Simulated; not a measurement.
Runs of the program on Sb2Au. It takes space group Fm-3m (No. 225, cubic). Conventional cell: a = 6.656 Å, b = 6.656 Å, c = 6.656 Å, α = 90.00°, β = 90.00°, γ = 90.00°. Around Au (site symmetry m-3m) lie 8 Sb at 2.88 Å. Around Sb (site symmetry -43m) lie 4 Au at 2.88 Å.

```csv
screening (1/Å),gap on the mesh (eV),pressure (GPa)
0.2,none,7.1
0.15,none,6.9
0.6,none,8.2
0.3,none,7.4
0.4,none,(a)
0.1,none,(b)
```

Alike in all rows: task single point; level HSE06 form with a typed share of exact exchange; potentials or basis built-in PAW; no spin polarisation; cell as given; k mesh 4 × 4 × 4; cutoff (eV) 420; smearing fermi-dirac 0.05 eV; the mesh is coarse, so values aren't converged.

**Question.** Estimate the missing entries.

**Answer.** (a) 7.7; (b) 6.8.

Caveats: all runs use coarse meshes; the PAW data sets come from PBE, with cores solved anew for the run's functional, which leaves a small shift of forces and pressure; the thresholds are loose for stress.

A k mesh can miss the band edges, and the runs leave out spin-orbit coupling on Au, Sb.

A gap of «none» marks a metal or a gap under the smearing width.

Run times: 6 timed runs behind this (inputs of 3 atoms) took 15 to 16 s of wall time each (median 16 s), on 2 threads of Arm Neoverse V2. Launch command: `dft run input.yaml --threads 2 --pin off --max-ram 5632MiB --backend cpu --events-out ev --progress --plain --runs-dir out`. The hosts were shared, so the times are rough. The program was a development build.
